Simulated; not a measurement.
# AlP: the cost of one run

Program: an electronic-structure code. Level of theory: DFT LDA, scalar-relativistic, plane waves, PAW. These are calculated values, not measurements.

The COD entry's cell or inner coordinates are ideal or old and differ from later refinements, so a difference from it is no clean test against experiment.

3 further runs of the same task are left out: 1 that didn't finish, 2 set aside as unsound or not needed.

### Step 1. The starting structure

It takes space group F-43m (No. 216, cubic). Conventional cell: a = 5.451 Å, b = 5.451 Å, c = 5.451 Å, α = 90.00°, β = 90.00°, γ = 90.00°. Around Al (site symmetry -43m) lie 4 P at 2.36 Å. P (site symmetry -43m) has 4 Al at 2.36 Å as nearest neighbours.

Coordinates:

```
Al P
1.0
     0.00000    2.72550    2.72550
     2.72550    0.00000    2.72550
     2.72550    2.72550    0.00000
Al P
1 1
Direct
  0.00000 0.00000 0.00000
  0.75000 0.75000 0.75000
```

Source of the structure: the Crystallography Open Database.

### Step 6. The grid

The energy is mapped over two normal modes frozen in (zone-centre modes of the cell shown, which folds in the wave vector (0, 0, 1/2) of the primitive cell).

The axes are (1) amplitude of mode 4 (102 cm⁻¹), largest displacement: 7 values from −0.263 Å; (2) amplitude of mode 5 (102 cm⁻¹), largest displacement: 7 values from −0.263 Å.

Nothing else is relaxed (the cell and all other modes fixed). Energies count from the relaxed high-symmetry cell. Points are written as (first, second).

Displacement patterns for an amplitude of 1 (Å):

```tsv
atom	x1	y1	z1	x2	y2	z2
Al1	0.778	-0.174	0.604	-0.248	0.798	0.550
Al2	-0.778	0.174	-0.604	0.248	-0.798	-0.550
P3	0.763	-0.171	0.591	-0.243	0.782	0.539
P4	-0.763	0.171	-0.591	0.243	-0.782	-0.539
```

(The set-up runs are not shown.)

### Step 7. Point (0.000 Å, −0.088 Å)

Contents of input.yaml:

```yaml
crystal:
  lattice:
    - [0.0, -2.7169489915, -2.7169489915]
    - [-2.7169489915, 0.0, -2.7169489915]
    - [2.7169489915, 2.7169489915, -5.4338979829]
  atoms:
    - { symbol: Al, position: [0.0257466776, -0.0079954742, 5.1e-09] }
    - { symbol: Al, position: [0.4742533224, 0.5079954742, 0.4999999949] }
    - { symbol: P, position: [0.4002334172, 0.3671639139, 0.8750000392] }
    - { symbol: P, position: [0.8497665828, 0.8828360861, 0.3749999608] }
basis:
  ecutwfc: 420
kpoints:
  mp_grid: { grid: [9, 9, 8] }
hamiltonian:
  xc: lda
  pseudopotentials: { kind: paw, paw: { folder: soft_1 } }
scf:
  occupations: { method: gaussian, width: 0.05 }
output:
  forces: true
  stress: true
  eigenvalues: true
```

Run with:

```
$ dft run input.yaml --threads 1 --pin off --max-ram 2048MiB --backend cpu --events-out ev --progress --plain --runs-dir out
```

Q: Estimate wall time and peak memory on 1 thread of Intel Xeon 6975P-C (Granite Rapids), shared host.

About 23 s, with a peak of 0.64 GiB.
